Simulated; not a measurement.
**NbC: stress in a strained cell**

Aim: deform NbC (equal xy, yz and zx engineering shear strains of +2 %) and compute stress, forces and field gradients with LAPW, PAW and all-electron datasets made for the crystal.

Program: an electronic-structure code. Level of theory: DFT PBE, scalar-relativistic. These are calculated values, not measurements.

**1. The system as given**

Symmetry: Fm-3m, No. 225, cubic system. Conventional cell: a = 4.400 Å, b = 4.400 Å, c = 4.400 Å, α = 90.00°, β = 90.00°, γ = 90.00°. Nb (site symmetry m-3m) has 6 C at 2.20 Å as nearest neighbours. C (site symmetry m-3m) is surrounded by 6 Nb at 2.20 Å.

As a file:

```
Nb C
1.0
     0.00000    2.20000    2.20000
     2.20000    0.00000    2.20000
     2.20000    2.20000    0.00000
Nb C
1 1
Direct
  0.00000 0.00000 0.00000
  0.50000 0.50000 0.50000
```

Atoms are numbered in the order of the input: Nb1, C2.

**2. The deformed structure**

Space group Fm-3m before, R-3m after.

**3. All-electron LAPW**

The input, input.yaml:

```yaml
crystal:
  lattice:
    - [0.044, 2.222, 2.222]
    - [2.222, 0.044, 2.222]
    - [2.222, 2.222, 0.044]
  atoms:
    - { symbol: Nb, position: [0.0, 0.0, 0.0] }
    - { symbol: C, position: [0.5, 0.5, 0.5] }
kpoints:
  mp_grid: { grid: [14, 14, 14] }
  band_path:
    path:
      - [0.0, 0.0, 0.0]
      - [0.5, 0.5, 0.5]
      - [0.2451701269, 0.5, 0.7548298731]
      - [-0.2451701269, 0.2451701269, 0.5]
      - [0.0, 0.0, 0.5]
      - [0.0, 0.0, 0.0]
      - [-0.3725850634, 0.0, 0.3725850634]
      - [0.0, 0.3725850634, 0.6274149366]
      - [0.0, 0.5, 0.5]
    npoints: 5
scf:
  occupations: { method: fermi_dirac, width: 0.08 }
hamiltonian:
  xc: pbe
  pseudopotentials: { kind: all_electron, lapw: { basis_error: 0.00025 } }
output:
  forces: true
  stress: true
  eigenvalues: true
```

Command:

```
$ dft run input.yaml --threads 1 --pin off --max-ram 3072MiB --backend cpu --events-out ev --progress --plain --runs-dir out
```

Log, shortened:

```text
LAPW: plane waves up to 9.519 Å⁻¹, error target 2.5e-4 eV per atom; small_component_spin mean_spin; C in spheres of 0.974 Å, 6 of its electrons in bands, Dirac shells []; Nb in spheres of 1.226 Å, 31 of its electrons in bands, Dirac shells []
[...]
Pseudopotentials: kind: all_electron
Pseudopotential: Nb, LAPW, valence charge 31, Koelling and Harmon's equation, gaussian nucleus
Pseudopotential: C, LAPW, valence charge 6, Koelling and Harmon's equation, gaussian nucleus
Functional definition: PBE
[...]
Crystal: 2 atoms, lattice volume = 21.290 Å³
Basis set: ecut = 345.19415699959956 eV, 325 PW (Γ), exchange–correlation at level 2
Bands: 23, of which v1, the nominal top of the filled ones, is band 19 counted from 1 (18 counted from 0)
Symmetry: 12 space group operations
Space group: R-3m (ITA 166), of the structure as read, at distance tolerance 2.8e-5 Å
k-points: 288 of 2744
[...]
SCF iter   1: F=—  HF=-104987.274057 eV  |F-HF|=—  |Δ(HF+E_count)|=         —  Δρ=1.85e-1  dr2=9.22e0  ethr=2.49e-2  ⟨swp⟩=2.0  Hψ=42261  notcnv=0
[...]
the basis was enlarged: its passes take 245.8 KiB over the memory plan, 1 of 1 planned eigensolver slots
[...]
SCF iter  10: F=-104983.594831 eV  HF=-104983.594831 eV  |F-HF|=3.78e-10  |Δ(HF+E_count)|=   5.59e-8  Δρ=4.06e-6  dr2=3.02e-9  ethr=6.87e-10  ⟨swp⟩=2.0  Hψ=21558  notcnv=0
[...]
NSCF: frozen V_eff on 41 k-points
SCF converged after 10 iterations
Free energy (F): -104983.594831 eV
[...]
E sigma→0 (E₀):  -104983.588010 eV
Entropy (-TS):   -0.013643 eV (-6.822 meV/atom)
Fermi energy:    21.749687 eV
[...]
--- Forces (eV/Å), atoms counted from 1 ---
  atom   1  Nb     0.00000000    -0.00000000    -0.00000000
  atom   2  C     -0.00000000     0.00000000    -0.00000000
[...]
--- Stress (GPa, compression-positive) ---
       19.610485      -3.683852      -3.683852
       -3.683852      19.610485      -3.683852
       -3.683852      -3.683852      19.610485
  P = ⅓ Tr σ = 19.6105 GPa (196.105 kbar)
--- Band table (eV; the first three rows and the last of 288) ---
[...]
```

Run time: 79 s. Hardware: 1 thread of Intel Xeon Platinum 8375C at 2.90GHz (Ice Lake), shared host; peak memory 1 GiB.

This run gives: pressure 19.61 GPa; no gap.

**4. Frozen-core PAW**

The input, input.yaml:

```yaml
crystal:
  lattice:
    - [0.044, 2.222, 2.222]
    - [2.222, 0.044, 2.222]
    - [2.222, 2.222, 0.044]
  atoms:
    - { symbol: Nb, position: [0.0, 0.0, 0.0] }
    - { symbol: C, position: [0.5, 0.5, 0.5] }
kpoints:
  mp_grid: { grid: [14, 14, 14] }
scf:
  occupations: { method: fermi_dirac, width: 0.08 }
hamiltonian:
  xc: pbe
  pseudopotentials: { kind: paw }
output:
  forces: true
  stress: true
  eigenvalues: true
  efg: { contact_densities: true }
```

Command:

```
$ dft run input.yaml --threads 1 --pin off --max-ram 3072MiB --backend cpu --events-out ev --progress --plain --runs-dir out
```

Log, shortened:

```text
Nb: output.efg is read without spin–orbit coupling, which moves field gradients at and beside such atoms by some per cent and up to a factor of two; PAW files take it under magnetization.noncollinear and magnetization.spin_orbit
[...]
Pseudopotentials: kind: paw
Pseudopotential: Nb, paw, valence charge 13, recommended cutoff 420 eV (normal)
Pseudopotential: C, paw, valence charge 4, recommended cutoff 420 eV (normal)
[... 1 set-up line as earlier in the session ...]
[...]
Crystal: 2 atoms, lattice volume = 21.290 Å³
Basis set: ecut = 420 eV, 411 PW (Γ), exchange–correlation on 48×48×48 points (8 copies of the dense FFT grid, shifted against one another)
Bands: 13, of which v1, the nominal top of the filled ones, is band 9 counted from 1 (8 counted from 0)
[... 2 set-up lines as earlier in the session ...]
k-points: 288 of 2744
[...]
  atom   1  Nb    -0.00000000    -0.00000000     0.00000000
  atom   2  C      0.00000000     0.00000000     0.00000000
[...]
--- Stress (GPa, compression-positive) ---
       19.647569      -3.681645      -3.681645
       -3.681645      19.647569      -3.681645
       -3.681645      -3.681645      19.647569
  P = ⅓ Tr σ = 19.6476 GPa (196.476 kbar)
--- PAW observables at the nuclei: V_zz in 10²¹ V/m², potentials from the cell's mean, atoms counted from 1 ---
  atom   1  Nb V_zz =    +0.351200   η = 0.0000   by run symmetry: allowed
            electrostatic potential = -6145.667354 V   contact ρ = 540910.644679 e/Å³
  atom   2  C  V_zz =    +0.025328   η = 0.0000   by run symmetry: allowed
            electrostatic potential = -427.772567 V   contact ρ = 869.320655 e/Å³
--- Band table (eV; the first three rows and the last of 288) ---
  k-point 0: bands = ["-35.8383", "-11.5554", "-11.5025", "-11.5025", "6.1235", "18.1397", "18.5437", "18.5437", "19.3901", "19.6165", "19.6165", "20.2218", "20.2218", "28.0072", "29.7670", "42.5927", "42.9409"]
[...]
```

It took 7.7 s on 1 thread of Intel Xeon Platinum 8375C at 2.90GHz (Ice Lake), shared host; peak memory 0.44 GiB.

This run gives: pressure 19.65 GPa; no gap; Vzz Nb1 0.35 (η = 0.00), C2 0.03 (η = 0.00) (10²¹ V/m²).

**5. All-electron PAW on datasets made for the crystal**

input.yaml: that of step 4 with these lines changed.

```diff
@@ -14,3 +14,3 @@
   xc: pbe
-  pseudopotentials: { kind: paw }
+  pseudopotentials: { kind: all_electron, datasets: crystal }
 output:
```

Command:

```
$ dft run input.yaml --threads 1 --pin off --max-ram 3072MiB --backend cpu --events-out ev --progress --plain --runs-dir out
```

Log, shortened:

```text
[...]
band count auto-derived: 15 (N_el = 17.0; filled up to band 9; 13 by the electrons, moments and atoms)
Nb: output.efg is read without spin–orbit coupling, which moves field gradients at and beside such atoms by some per cent and up to a factor of two; PAW files take it under magnetization.noncollinear and magnetization.spin_orbit
[...]
[... 1 set-up line as earlier in the session ...]
Pseudopotential: Nb, paw, valence charge 13, recommended cutoff 340 eV (normal), Koelling and Harmon's equation, gaussian nucleus
Pseudopotential: C, paw, valence charge 4, recommended cutoff 340 eV (normal), Koelling and Harmon's equation, gaussian nucleus
[... 1 set-up line as earlier in the session ...]
[...]
Crystal: 2 atoms, lattice volume = 21.290 Å³
Basis set: ecut = 340 eV, 307 PW (Γ), exchange–correlation on 40×40×40 points (8 copies of the dense FFT grid, shifted against one another)
[...]
--- Forces (eV/Å), atoms counted from 1 ---
  atom   1  Nb    -0.00000000     0.00000000    -0.00000000
  atom   2  C     -0.00000000    -0.00000000    -0.00000000
[...]
--- Stress (GPa, compression-positive) ---
       19.611681      -3.683954      -3.683954
       -3.683954      19.611681      -3.683954
       -3.683954      -3.683954      19.611681
  P = ⅓ Tr σ = 19.6117 GPa (196.117 kbar)
--- PAW observables at the nuclei: V_zz in 10²¹ V/m², potentials from the cell's mean, atoms counted from 1 ---
  atom   1  Nb V_zz =    +0.348800   η = 0.0000   by run symmetry: allowed
            electrostatic potential = -6145.711110 V   contact ρ = 540970.403990 e/Å³
  atom   2  C  V_zz =    +0.020672   η = 0.0000   by run symmetry: allowed
            electrostatic potential = -427.773677 V   contact ρ = 869.470247 e/Å³
--- Band table (eV; the first three rows and the last of 288) ---
  k-point 0: bands = ["-33.9357", "-9.6502", "-9.5972", "-9.5972", "8.0291", "20.0435", "20.4478", "20.4478", "21.2931", "21.5203", "21.5203", "22.1242", "22.1242", "29.9281"]
[...]
```

Wall time 26 s (1 thread of Intel Xeon Platinum 8375C at 2.90GHz (Ice Lake), shared host); peak memory 0.69 GiB.

Result: pressure 19.61 GPa; no gap; Vzz Nb1 0.35 (η = 0.00), C2 0.02 (η = 0.00) (10²¹ V/m²).

**6. Stress and forces compared**

Stress (GPa, compression positive):

```tsv
method	xx	yy	zz	yz	xz	xy
LAPW	19.61	19.61	19.61	-3.68	-3.68	-3.68
PAW	19.65	19.65	19.65	-3.68	-3.68	-3.68
crystal datasets	19.61	19.61	19.61	-3.68	-3.68	-3.68
```

| method | pressure (GPa) | Vzz Nb1 (10²¹ V/m²) | Vzz C2 (10²¹ V/m²) | SCF cycles, all passes |
| --- | --- | --- | --- | --- |
| LAPW | 19.61 | – | – | 10 |
| PAW | 19.65 | 0.35 | 0.03 | 6 |
| crystal datasets | 19.61 | 0.35 | 0.02 | 9 |

**7. Outcome**

| quantity | value |
| --- | --- |
| pressure | LAPW 19.61, PAW 19.65, crystal datasets 19.61 GPa |
| largest shear or deviatoric stress (LAPW) | 3.68 GPa |

In words: The largest part of the stress beyond the pressure is 3.68 GPa in size; the atoms are carried along and not relaxed. No run of the undeformed cell stands beside it, so the pressure holds what the given cell had before the change. PAW: stress within 0.04 GPa of LAPW. Crystal datasets: stress within 0.01 GPa of LAPW.
